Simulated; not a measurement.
A plane-wave DFT run (scalar-relativistic PAW potentials unless the input names others): input and command.

```yaml
crystal:
  lattice:
    - [-5.0855086177, 3.6094684657, -0.0218585681]
    - [-5.0855086177, -3.6094684657, -0.0218585681]
    - [-1.1283848425, 0.0, 8.8280334647]
  atoms:
    - { symbol: Zr, position: [0.7198579122, 0.9672737407, 0.6485076131] }
    - { symbol: Zr, position: [0.2270301556, 0.4744677305, 0.6455167453] }
    - { symbol: Zr, position: [0.2530318622, 0.0107677301, 0.3461406639] }
    - { symbol: Zr, position: [0.763333552, 0.5004667134, 0.3461280392] }
    - { symbol: S, position: [0.4085404225, 0.6560018256, 0.2009784325] }
    - { symbol: S, position: [0.9205164597, 0.1679614605, 0.16862802] }
    - { symbol: S, position: [0.564964237, 0.2810468394, 0.8333848786] }
    - { symbol: S, position: [0.0336064729, 0.8124033272, 0.8333978961] }
    - { symbol: S, position: [0.4994388696, 0.2411093292, 0.4408721027] }
    - { symbol: S, position: [-0.0063075266, 0.7468576066, 0.4408625829] }
    - { symbol: S, position: [0.4839460258, 0.7313607135, 0.5564220981] }
    - { symbol: S, position: [0.9832540318, 0.230690749, 0.5572249403] }
    - { symbol: S, position: [0.3328379513, 0.1134170883, 0.821501729] }
    - { symbol: S, position: [0.8660288346, 0.5802306314, 0.8215228201] }
    - { symbol: S, position: [0.6176588208, 0.865080346, 0.1615010656] }
    - { symbol: S, position: [0.1264275756, 0.3738247987, 0.1618520338] }
    - { symbol: Na, position: [0.4408663989, 0.6882811101, 0.920146075] }
total_charge: 1
basis:
  ecutwfc: 420
  xc_grid: 2
kpoints:
  mp_grid: { grid: [3, 3, 2], shift: [0.0, 0.0, 0.5] }
hamiltonian:
  xc: pbe
  dispersion: d3bj
scf:
  occupations: { method: tetrahedron }
output:
  forces: true
  eigenvalues: true
```

```bash
dft run input.yaml --threads 4 --pin off --max-ram 10240MiB --backend cpu --events-out ev --progress --plain --runs-dir out
```

Abridged log:
```
Warning: output.forces, output.stress, relax.cell or npt_langevin: where a Kohn–Sham band that disperses or a degenerate level is filled in part under the method tetrahedron, the forces or the stress that this run publishes need not agree with its energy (scf.occupations.method in the input reference, under Limitations); prefer a smearing scheme for the forces or the stress
Basis set: ecut = 420 eV, 6321 PW (Γ), exchange–correlation on 90×90×120 points (8 copies of the dense FFT grid, shifted against one another)
Bands: 84, of which v1, the nominal top of the filled ones, is band 64 counted from 1 (63 counted from 0)
Symmetry: 1 space group operations
k-points: 9 of 18 (time reversal used)
SCF iter   1: F=—  HF=-29082.690042 eV  |F-HF|=—  |Δ(HF+E_count)|=         —  Δρ=1.38e-2  dr2=2.46e0  ethr=1.77e-3  ⟨swp⟩=6.0  Hψ=3126  notcnv=0  defer=13
SCF iter   2: F=—  HF=-29082.293931 eV  |F-HF|=—  |Δ(HF+E_count)|=   3.96e-1  Δρ=4.48e-3  dr2=1.01e-1  ethr=1.77e-3  ⟨swp⟩=2.2  Hψ=911  notcnv=0  defer=144
SCF iter   3: F=—  HF=-29082.276508 eV  |F-HF|=—  |Δ(HF+E_count)|=   1.74e-2  Δρ=2.19e-3  dr2=2.85e-2  ethr=7.87e-5  ⟨swp⟩=2.0  Hψ=1070  notcnv=0  defer=144
SCF iter   4: F=—  HF=-29082.271552 eV  |F-HF|=—  |Δ(HF+E_count)|=   4.96e-3  Δρ=5.01e-4  dr2=1.71e-3  ethr=2.22e-5  ⟨swp⟩=2.1  Hψ=956  notcnv=0  defer=144
SCF iter   5: F=—  HF=-29082.271639 eV  |F-HF|=—  |Δ(HF+E_count)|=   8.65e-5  Δρ=2.08e-4  dr2=1.64e-4  ethr=1.34e-6  ⟨swp⟩=2.2  Hψ=1226  notcnv=0  defer=144
SCF iter   6: F=—  HF=-29082.271732 eV  |F-HF|=—  |Δ(HF+E_count)|=   9.31e-5  Δρ=4.83e-5  dr2=1.15e-5  ethr=1.28e-7  ⟨swp⟩=2.0  Hψ=1224  notcnv=0  defer=144
SCF iter   7: F=—  HF=-29082.271318 eV  |F-HF|=—  |Δ(HF+E_count)|=   4.14e-4  Δρ=1.79e-5  dr2=2.09e-6  ethr=8.96e-9  ⟨swp⟩=2.9  Hψ=1392  notcnv=0  defer=144
SCF iter   8: F=—  HF=-29082.271319 eV  |F-HF|=—  |Δ(HF+E_count)|=   7.42e-7  Δρ=6.68e-6  dr2=2.81e-7  ethr=1.63e-9  ⟨swp⟩=2.9  Hψ=1083  notcnv=0  defer=144
SCF iter   9: F=-29082.271319 eV  HF=-29082.271319 eV  |F-HF|=1.48e-9  |Δ(HF+E_count)|=   2.17e-7  Δρ=2.64e-6  dr2=3.08e-8  ethr=7.81e-11  ⟨swp⟩=8.0  Hψ=3292  notcnv=0
SCF 1 converged in 9 iterations: F = -29082.271319 eV  dr2 = 3.08e-8
SCF converged after 9 iterations
Stability not checked: this state was not tested for a lower state beside it, because cold or Methfessel-Paxton smearing, or corrected tetrahedra, fill the levels in a way that the test cannot read (fill_not_monotonic; see scf.lower_state_search)
Free energy (F): -29082.271319 eV
Harris-Foulkes:  -29082.271319 eV  (|F-HF|=1.48e-9)
Internal energy: -29082.271319 eV  (E = F + TS)
E sigma→0 (E₀):  -29082.271319 eV
Fermi energy:    8.240685 eV
  E_disp       = -6.530193  (pairwise vdW)
--- Forces (eV/Å), atoms counted from 1 ---
  atom   1  Zr     0.00952338    -0.00012353     0.00830626
  atom   2  Zr     0.00993333     0.00081798    -0.00954631
  atom   3  Zr     0.00455084     0.00097273     0.00452603
  atom   4  Zr     0.00479472    -0.00068363     0.00491785
  atom   5  S     -0.00361866     0.00027004     0.00684884
  atom   6  S      0.00153696     0.00015169     0.00511638
  atom   7  S     -0.00708482     0.00794025     0.00294937
  atom   8  S     -0.00746257    -0.00778275     0.00279372
  atom   9  S      0.00068239     0.00081266     0.00163423
  atom  10  S      0.00093235    -0.00118204     0.00232052
  atom  11  S      0.00224778    -0.00009291    -0.00645380
  atom  12  S     -0.00678843    -0.00005155    -0.00137781
  atom  13  S     -0.00322395     0.00019916    -0.00767181
  atom  14  S     -0.00283715    -0.00093645    -0.00787042
  atom  15  S     -0.00334919    -0.00008247    -0.00974122
  atom  16  S     -0.00270950    -0.00027683    -0.00419718
  atom  17  Na     0.00290391     0.00004840     0.00740515
```

Apart from outputs, empty bands and the relaxation, which only the reference makes, the input differs from a reference run on usual settings in scf.occupations.width: 0.02 → not typed; scf.occupations.method: "gaussian" → "tetrahedron". The reference, at the same geometry, ended its own course with largest force 0.014 eV/Å, gap on the mesh 1.14 eV. This run converged in 9 SCF iterations with an energy at zero smearing within 0.01 meV/atom of the reference's, largest force 0.014 eV/Å, gap on the mesh 1.14 eV.

Time: 13 s on 4 threads of Intel(R) Xeon(R) Processor @ 2.50GHz (Skylake/Cascade Lake), on a shared host, peak memory 0.9 GiB.